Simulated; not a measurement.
# Electric field gradients in La₂CO₅

The cell is a Materials Project structure (computed, not necessarily an observed phase), atoms as given.

Space group Ama2 (No. 40); a = 15.9805, b = 7.0735, c = 4.1463 Å.

```csv
site,Wyckoff,site symmetry,x,y,z
La,8c,1,0.4053,0.1664,0.4989
C,4b,m..,0.2500,0.0338,0.1013
O7,8c,1,0.3218,0.9913,0.9725
O11,8c,1,0.9431,0.1673,0.4981
O15,4b,m..,0.2500,0.1229,0.3724
```

One atom of each set is listed; the run and its k-mesh use a cell of 16 atoms with edges of 15.98, 4.10, 4.10 Å.

Level of theory: DFT, PBE, plane waves and PAW, scalar-relativistic, 420 eV cutoff, Γ-centred 2×7×7 k-points, Fermi–Dirac smearing 0.02 eV.

C_Q = eQV_zz/h, which is 24.18 MHz for Q = 1 b and V_zz = 10²¹ V/m²; η = (V_xx − V_yy)/V_zz.

La-139: I = 7/2, Q = 206.0 mb; ¹⁷O: I = 5/2, Q = -25.58 mb. Nuclear quadrupole moments: year-2017 set (Pyykkö).

Problem. Give the quadrupolar parameters of the distinct sites.

Solution. 

| site | atoms | first shell | V_zz (10²¹ V/m²) | η | C_Q (MHz) |
| --- | --- | --- | --- | --- | --- |
| La | 4 | 8 O at 2.42–2.84 Å | -8.11 | 0.42 | -40.4 |
| C | 2 | 3 O at 1.29–1.30 Å | 2.42 | 0.14 | – |
| O7 | 4 | 1 C at 1.30 Å; also 3 La at 2.66–2.84 Å | 12.17 | 0.89 | -7.53 |
| O11 | 4 | 4 La at 2.42–2.46 Å | -1.14 | 0.20 | 0.707 |
| O15 | 2 | 1 C at 1.29 Å; also 2 La at 2.55 Å | 10.56 | 0.83 | -6.53 |

At C V_zz stands upright on the plane through its three neighbours (within 1°).

C has no stable isotope with a ground-state quadrupole moment in the table, so no C_Q is given.

The largest force is 0.3 eV/Å, so the atoms aren't at the calculated equilibrium and relaxing them would move these values. Without spin–orbit coupling (the program notes it for La) the gradients can shift by some per cent, and by up to a factor of two, as the program warns.

Run time: the run behind this (16 atoms in its input) took 2 min of wall time on one thread of AMD EPYC 7R43 (Zen 3). Launch command: `dft run input.yaml --threads 1 --pin off --max-ram 2560MiB --backend cpu --events-out ev --progress --plain --runs-dir out`. The host was shared, and the program was a development build.
